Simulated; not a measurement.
Working through cell relaxations under several functionals of LiPd, space group P-6m2

Program: an electronic-structure code, Python API.

The cells in order, each with its output:

**Cell 1**
```python
import dft as az
import numpy as np
```

**Cell 2**
```python
MESH = (10, 10, 6)
FILLING = "Fermi-Dirac"
WIDTH_EV = 0.2
SCF_TOL = 1e-06
MAX_ITERATIONS = 200
```

**Cell 3**
```python
def edges_and_angles(cell):
    cell = np.asarray(cell)
    a, b, c = np.linalg.norm(cell, axis=1)
    cosines = cell[1] @ cell[2] / (b * c), cell[0] @ cell[2] / (a * c), cell[0] @ cell[1] / (a * b)
    return (a, b, c, *np.degrees(np.arccos(cosines)))
```

**Cell 4**
```python
lattice = az.Lattice.of(
    (2.7673, 0.0, 0.0),
    (-1.38365, 2.396552, 0.0),
    (0.0, 0.0, 4.1306),
)
sites = [
    ("Li", (0.0, 0.0, 0.0)),
    ("Pd", (1 / 3, 2 / 3, 0.5)),
]
structure = az.Crystal(lattice=lattice)
for symbol, position in sites:
    structure = structure.atom(symbol, position)

job = structure.calculation()
job = job.basis(12 * az.Ha).kpoints(mesh=MESH)
job = job.occupations(FILLING, width=WIDTH_EV)
job = job.initial_density(normalization="cell")
job = job.scf(tolerance=SCF_TOL, max_iterations=MAX_ITERATIONS)
job = job.relax(cell=True)
```

**Cell 5**
```python
levels = [("blyp", "d3bj"), ("pbesol", "none"), ("pbesol", "d3bj")]
print("level            a       b       c    alpha   beta  gamma  V/atom  steps")
for name, dispersion in levels:
    seen = []
    run = job.functional(name, dispersion=dispersion).session().plan()
    result = run.execute(on_event=lambda e: seen.append(e) if e["event"] == "relax_step" else None)
    cell = result.lattice.cell_ang
    label = name if dispersion == "none" else f"{name}+{dispersion}"
    print("{:13s} {:7.4f} {:7.4f} {:7.4f} {:6.2f} {:6.2f} {:6.2f}".format(label, *edges_and_angles(cell)), f"{abs(np.linalg.det(cell)) / len(result.lattice.sites):7.3f} {len(seen):5d}")
```
Output:
```text
level            a       b       c    alpha   beta  gamma  V/atom  steps
DeckWarning: basis.ecutwfc = 326.536634951856 eV is below the records' recommended 420 eV, and the density's cutoff is lower with it unless basis.ecutrho_ratio is high enough to keep the records' density cutoff: compare with a run at a higher cutoff
DeckWarning: scf.convergence.dr2_threshold = 1e-6 eV is looser than this run's default, which is 1e-7 eV or tighter. The error in the forces grows as the threshold's square root, so leave the key out unless less accurate forces are enough
DeckWarning: relax.cell: scf.convergence.dr2_threshold = 1e-6 eV is looser than the 2e-10 eV advised for a relaxation that steers and ends on the stress (1e-10 eV for each atom of the cell: 2). What [...]
blyp+d3bj      2.7540  2.7540  3.8609  90.00  90.00 120.00  12.680    12
pbesol         2.7408  2.7408  4.1569  90.00  90.00 120.00  13.522     8
pbesol+d3bj    2.7047  2.7047  4.0437  90.00  90.00 120.00  12.809    12
```

From smallest to largest: BLYP+D3BJ (12.68 Å³ an atom, -7.4 % against the start), PBEsol+D3BJ (12.81 Å³ an atom, -6.5 % against the start) and PBEsol (13.52 Å³ an atom, -1.3 % against the start). The spread is 6.6 % in volume.

The settings weren't tested for convergence. The cutoff lies under the one recommended for these potentials. The run is spin-unpolarised. Forces vanish by symmetry, so the ions can't move, and the end may be a saddle. BLYP and dispersion corrections can be off by several per cent in the lattices of metals, and by several GPa in the pressure at a fixed cell. For a metal this k-point mesh is coarse: on a finer one energies can move by several to tens of meV an atom and pressures by half a GPa or more, differences at one mesh by less. The starting cell is as deposited in a crystallographic database; the results hold for this polymorph, which needn't be the stable one. Warnings are shown shortened and without file and line. Run time: 46 s on 1 thread of Arm Neoverse V1, with other jobs on the host, peak memory 0.37 GiB.
